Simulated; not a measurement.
A first try at relaxations under a series of pressures of LaBi, space group Fm-3m, using the program, Python API.

The script, `compress_labi.py`:
```python
'''Volume and enthalpy of LaBi against pressure.'''

import dft as az
import numpy as np
import pandas as pd

def edges_and_angles(cell):
    cell = np.asarray(cell)
    a, b, c = np.linalg.norm(cell, axis=1)
    cosines = cell[1] @ cell[2] / (b * c), cell[0] @ cell[2] / (a * c), cell[0] @ cell[1] / (a * b)
    return (a, b, c, *np.degrees(np.arccos(cosines)))

xtal = (
    az.Lattice.from_parameters(4.642156, 4.642156, 4.642156, alpha=60.0, beta=60.0, gamma=60.0)
    .atom('La', (0.0, 0.0, 0.0))
    .atom('Bi', (0.5, 0.5, 0.5))
)

calculation = (
    xtal.calculation()
    .functional('r2scan', dispersion='d4')
    .kpoints(mesh=(9, 9, 9))
    .basis(550)
    .occupations('Marzari-Vanderbilt', width=0.05)
)

# H = F + PV, with 1 GPa A^3 = 1/160.21766 eV
rows = []
for pressure in [-2, 0, 2, 5, 10]:
    res = calculation.relax(cell=True, pressure=pressure, force_tolerance=0.03, max_steps=30, fix_cell=['z']).run(threads=1, backend='cpu')
    cell = res.lattice.cell_ang
    n_atoms = len(res.lattice.sites)
    volume = abs(np.linalg.det(cell)) / n_atoms
    enthalpy = res.report['free_energy_ev'] / n_atoms + pressure * volume / 160.21766
    rows.append((pressure, volume, enthalpy, *edges_and_angles(cell)))
    print(f'{pressure} GPa done: {volume:.4f} A^3/atom')

table = pd.DataFrame(rows, columns=['P_GPa', 'V_A3_atom', 'H_eV_atom', 'a', 'b', 'c', 'alpha', 'beta', 'gamma'])
print(table.round(4).to_string(index=False))
p, v = np.array([row[0] for row in rows], float), np.array([row[1] for row in rows])
print('mean bulk modulus between rows (GPa):', np.round(-np.diff(p) / np.diff(np.log(v)), 1))
```

```console
$ python compress_labi.py
Traceback (most recent call last):
  File "compress_labi.py", line 30, in <module>
    res = calculation.relax(cell=True, pressure=pressure, force_tolerance=0.03, max_steps=30, fix_cell=['z']).run(threads=1, backend='cpu')
          ~~~~~~~~~~~~~~~~~^^^^^^^^^^^^^^^^^^^^^^^^^^^^^^^^^^^^^^^^^^^^^^^^^^^^^^^^^^^^^^^^^^^^^^^^^^^^^^^^^^
  ...
dft.errors.InputError: .relax(fix_cell[0]='z'): not one of a, b, c, alpha, beta, gamma, b/a, c/a, c/b, volume, angles, shape  [relax.cell.fix[]]
```
(Library frames cut from the traceback.)

Find the fault and give the corrected script.

The fault: unknown cell word. Mended:

```diff
--- before
+++ after
@@ -29,3 +29,3 @@
 for pressure in [-2, 0, 2, 5, 10]:
-    res = calculation.relax(cell=True, pressure=pressure, force_tolerance=0.03, max_steps=30, fix_cell=['z']).run(threads=1, backend='cpu')
+    res = calculation.relax(cell=True, pressure=pressure, force_tolerance=0.03, max_steps=30).run(threads=1, backend='cpu')
     cell = res.lattice.cell_ang
```

With that change:

Output of `python compress_labi.py`:
```text
-2 GPa done: 38.1905 A^3/atom
0 GPa done: 36.6183 A^3/atom
2 GPa done: 35.3274 A^3/atom
5 GPa done: 33.7358 A^3/atom
10 GPa done: 31.7359 A^3/atom
 P_GPa  V_A3_atom  H_eV_atom      a      b      c  alpha  beta  gamma
    -2    38.1905 -9339.7632 4.7625 4.7625 4.7625   60.0  60.0   60.0
     0    36.6183 -9339.2967 4.6962 4.6962 4.6962   60.0  60.0   60.0
     2    35.3274 -9338.8479 4.6404 4.6404 4.6404   60.0  60.0   60.0
     5    33.7358 -9338.2018 4.5696 4.5696 4.5696   60.0  60.0   60.0
    10    31.7359 -9337.1817 4.4775 4.4775 4.4775   60.0  60.0   60.0
mean bulk modulus between rows (GPa): [47.6 55.7 65.1 81.8]
```

What to keep in mind:
- Absolute energies stand on the zero of these potentials, so only differences at equal settings mean something.
- At a fixed pressure a relaxation lowers the enthalpy F + PV, while F alone can rise.
- Dispersion corrections can be off by several per cent in the lattices of metals, and by several GPa in the pressure at a fixed cell.
- Edges and angles are those of the cell as typed, here a primitive one, not of the conventional cell.
- Of the deposited cell: the entry's cell lengths or inner coordinates differ somewhat from later room-temperature determinations.
- Spin-orbit coupling, which matters for elements this heavy, is left out.
- The structure is a deposited one; some such entries were measured under pressure or heat, so a shift against it needn't be the functional's error alone.
- Symmetry holds the cell in this phase, whether or not it is the stable one at each pressure.
- The whole script took 2.2 min on 1 thread of Intel(R) Xeon(R) Processor @ 2.30GHz (shared host), peak memory 0.94 GiB.
